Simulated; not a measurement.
# Na in place of K: KI and NaI

The calculation used DFT PBE, scalar-relativistic, plane waves, PAW. Settings: cutoff 420 eV, Γ-centred meshes spaced at most about 0.3 Å⁻¹ (2π included), Gaussian smearing. No spin polarisation.

Formation energies are uncorrected and refer to the elements' standard structures at the same level.

KI in the rock salt type (Fm-3m (No. 225); COD) has a = 7.178 Å, 46.23 Å³/atom, shortest distance 3.59 Å (K–I), formation energy -1.503 eV/atom, a gap of 3.86 eV on its mesh:

```cif
data_structure
_symmetry_space_group_name_H-M 'Fm-3m'
_symmetry_Int_Tables_number 225
_cell_length_a 7.1781
_cell_length_b 7.1781
_cell_length_c 7.1781
_cell_angle_alpha 90.000
_cell_angle_beta 90.000
_cell_angle_gamma 90.000
_cell_volume 369.86
loop_
_atom_site_label
_atom_site_type_symbol
_atom_site_symmetry_multiplicity
_atom_site_Wyckoff_symbol
_atom_site_fract_x
_atom_site_fract_y
_atom_site_fract_z
_atom_site_occupancy
K1 K 4 a 0.00000 0.00000 0.00000 1
I1 I 4 b 0.50000 0.00000 0.00000 1
```

Task: Predict cell, gap and energy of NaI in the same type.

Result: NaI (COD) has a = 6.528 Å, 34.78 Å³/atom, shortest distance 3.26 Å (Na–I), formation energy -1.280 eV/atom, a gap of 3.58 eV on its mesh. The volume per atom changes by -24.8 % and the formation energy by +0.222 eV/atom (from unrounded values). The gap narrows by 0.28 eV. The covalent radius goes from 2.03 Å (K) to 1.66 Å (Na), a change of -0.37 Å, and the nearest contact of that site goes from 3.59 Å (K–I) to 3.26 Å (Na–I); the electronegativity goes from 0.82 to 0.93.

```xyz
2
Lattice="0.0000 3.2641 3.2641 3.2641 0.0000 3.2641 3.2641 3.2641 0.0000" Properties=species:S:1:pos:R:3 pbc="T T T"
Na    0.0000    0.0000    0.0000
I     3.2641    3.2641    3.2641
```

Spin–orbit coupling, which can matter for I, is left out. Kohn–Sham gaps at this level usually fall short of measured ones. The missing spin–orbit coupling can work the other way here. The reference form of I is held partly by dispersion forces, which this level lacks. A negative formation energy doesn't yet make a cell stable against other compositions.
